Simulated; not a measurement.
Relaxed bulk AlGaN₂:

```
Al Ga N
1.0
     3.17222    0.00000    0.00000
    -1.58611    2.74722    0.00000
     0.00000    0.00000    5.14278
Al Ga N
1 1 2
Direct
  0.00000 0.00000 0.99930
  0.66667 0.33333 0.49727
  0.66667 0.33333 0.11166
  0.00000 0.00000 0.62817
```

Miller indices refer to the conventional cell of P3m1 (No. 156), a = 3.172 Å, b = 3.172 Å, c = 5.143 Å, α = 90.00°, β = 90.00°, γ = 120.00°. The bulk's gap is 2.69 eV.

The (001) slab of 12 planes, 13.4 Å thick with 15 Å of vacuum as cut; outer planes N (top) and Ga (bottom).

These are results of DFT PBE, scalar-relativistic, plane waves, PAW, not measurements. Settings: cutoff 420 eV, Γ-centred mesh 9×9×1 on the computed 12-atom cell, Gaussian smearing of 0.05 eV; no spin polarisation. The cell repeats along c with a dipole correction in the vacuum.

This cut of an insulator is polar or leaves open shells, so the slab is metallic here; real surfaces compensate by reconstruction or adsorbates.

Results for the relaxed slab:

```
Surface energy (mean of both faces)   : 2.92 J/m²
Gap of the slab on the mesh           : none (metal or semimetal)
Work function                         : 6.36 eV (top), 4.02 eV (bottom)
Dipole of the slab along +c, per cell : -0.11 e·Å
```

Relaxation lowers the energy by 0.301 J/m² a face; the largest move is 0.225 Å.

| plane (bottom to top) | atoms | spacing to next, bulk (Å) | relaxed (Å) | change (%) |
| --- | --- | --- | --- | --- |
| 1 | Ga | 0.673 | 0.628 | -6.7 |
| 2 | N | 1.909 | 1.977 | +3.6 |
| 3 | Al | 0.578 | 0.497 | -14.0 |
| 4 | N | 1.983 | 2.050 | +3.4 |
| 5 | Ga | 0.673 | 0.597 | -11.3 |
| 6 | N | 1.909 | 1.967 | +3.1 |
| 7 | Al | 0.578 | 0.495 | -14.3 |
| 8 | N | 1.983 | 2.055 | +3.6 |
| 9 | Ga | 0.673 | 0.571 | -15.2 |
| 10 | N | 1.909 | 1.999 | +4.8 |
| 11 | Al | 0.578 | 0.326 | -43.6 |
| 12 | N |  |  |  |

Spin polarisation was left out, and a magnetic state may lie lower.

Wall time of the runs, where recorded: PBE single point (12 atoms), 30 s on one thread of Intel Xeon Platinum 8488C (Sapphire Rapids); PBE cell relaxation (4 atoms), 36 s on one thread of Intel Xeon Platinum 8375C (Ice Lake); PBE relaxation (12 atoms), 2.6 min on one thread of Intel Xeon Platinum 8488C (Sapphire Rapids). Launch command: `dft run input.yaml --threads 1 --pin off --max-ram 2560MiB --backend cpu --events-out ev --progress --plain --runs-dir out`. The times give a sense of scale, and aren't a controlled comparison. The hosts were shared, and the program was a development build.
